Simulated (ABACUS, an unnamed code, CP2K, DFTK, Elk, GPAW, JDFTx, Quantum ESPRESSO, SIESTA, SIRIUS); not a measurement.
# Cost and result for the equilibrium volume of KCl

Symmetry: Fm-3m, No. 225, cubic system. The conventional cell has a = 6.293 Å, b = 6.293 Å, c = 6.293 Å, α = 90.00°, β = 90.00°, γ = 90.00°. Around K (site symmetry m-3m) lie 6 Cl at 3.15 Å. Around Cl (site symmetry m-3m) lie 6 K at 3.15 Å.

```tsv
rung	level	program and potentials	cutoff (eV)	k mesh	smearing	task	spin	core time	chip	equilibrium volume (Å³/atom)	miss	notes
GGA	RPBE	unnamed code, all-electron LAPW, scalar-relativistic	-	7 × 7 × 7	gaussian 0.1	relaxation of cell and atoms	collinear, program default start	10 s	Arm Neoverse V2	35.59	+14.3 %	-
GGA	BLYP	ABACUS, PseudoDojo NC SR 0.5 PBE stringent, plane waves	1007	6 × 6 × 6	fermi-dirac 0.05	relaxation of cell and atoms	off	-	Intel Xeon 6975P-C Granite Rapids	33.92	+8.9 %	potentials made for PBE
GGA	AM05	ABACUS, SG15 ONCV 1.2 PBE, plane waves	1007	6 × 6 × 6	fermi-dirac 0.05	relaxation of cell and atoms	off	-	Intel Xeon Platinum 8259CL Skylake/Cascade Lake	32.06	+2.9 %	potentials made for PBE
GGA	PBEsol	GPAW, PAW data sets generated for this functional	600	7 × 7 × 7	fermi-dirac 0.05	equation of state	off	-	Intel Xeon Platinum 8488C Sapphire Rapids	30.40	-2.4 %	-
GGA	PBEsol	SIRIUS, PseudoDojo 0.4.1 PBEsol standard (scalar relativistic)	1030	7 × 7 × 7	fermi-dirac 0.05	equation of state	off	-	Intel Xeon 6975P-C Granite Rapids	30.41	-2.4 %	-
GGA	PBEsol	JDFTx, PseudoDojo-SR-PBEsol-0.4.1-standard	1007	7 × 7 × 7	fermi-dirac 0.05	relaxation of cell and atoms	off	-	Intel Xeon Platinum 8488C Sapphire Rapids	30.40	-2.4 %	-
GGA	PBE	SIESTA, files PseudoDojo sr-pbe-0.4.1-standard, DZP (energy shift 0.003 Ry; two zetas on semicore shells; d shell added on K)	-	7 × 7 × 7	fermi-dirac 0.05	equation of state	off	-	Intel Xeon Platinum 8488C Sapphire Rapids	32.41	+4.0 %	atomic basis
GGA	PBEsol	SIESTA, files PseudoDojo sr-pbesol-0.4.1-standard, DZP (energy shift 0.003 Ry; two zetas on semicore shells; d shell added on K)	-	7 × 7 × 7	fermi-dirac 0.05	equation of state	off	-	Arm Neoverse V1	30.31	-2.7 %	atomic basis
GGA	PBE	CP2K, POTENTIAL_UZH K GTH-PBE-q9, Cl GTH-PBE-q7; TZVP-MOLOPT-PBE-GTH basis	-	7 × 7 × 7	fermi-dirac 0.05	equation of state	off	-	Arm Neoverse V1	32.55	+4.5 %	atomic basis
GGA	WC	SIRIUS, all-electron FP-LAPW, apw+lo standard	-	7 × 7 × 7	fermi-dirac 0.05	equation of state	off	-	Arm Neoverse V2	30.71	-1.4 %	-
GGA	PBE	ABACUS, PseudoDojo NC SR 0.4.1 PBE standard, plane waves	1007	7 × 7 × 7	fermi-dirac 0.05	equation of state	off	-	Intel Xeon Platinum 8259CL Skylake/Cascade Lake	(a)	?	-
GGA	PBEsol	Elk, all-electron APW+lo, large basis	-	7 × 7 × 7	fermi-dirac 0.05	equation of state	off	-	AMD EPYC 7R43 Zen 3	(b)	?	-
GGA	PBEsol	DFTK, PseudoDojo SR PBEsol 0.4.1 standard (PBEsol)	1007	7 × 7 × 7	fermi-dirac 0.05	equation of state	off	-	Intel Xeon Platinum 8488C Sapphire Rapids	30.41	-2.4 %	-
non-local van der Waals functional	rev-vdW-DF2	Quantum ESPRESSO, PseudoDojo 0.4.1 SR PBE standard	1007	7 × 7 × 7	fermi-dirac 0.05	equation of state	off	-	Arm Neoverse N1	30.82	-1.1 %	potentials made for PBE
```

Times are single runs on shared hosts, so they are rough; meshes, cutoffs and the tasks' sizes weigh on the time. Smearing widths are in eV. Meshes differ between rows, which moves values too. Meshes are those of the run's cell of 2 atoms unless a note names another. Relaxations start from the cell shown or near it and stop with a little pressure left. Misses use the values as printed. Runs on faulty files, with rough fits or with known faults for this quantity aren't shown. No row holds spin-orbit coupling.

Measured: 31.15 Å³/atom at 298.15 K (a printed reference work). The runs are for a static lattice.

Estimate the values left out from the other rows.

(a) 32.47 Å³/atom, miss +4.2 %; (b) 30.42 Å³/atom, miss -2.3 %.

The version of Quantum ESPRESSO was 7.5.
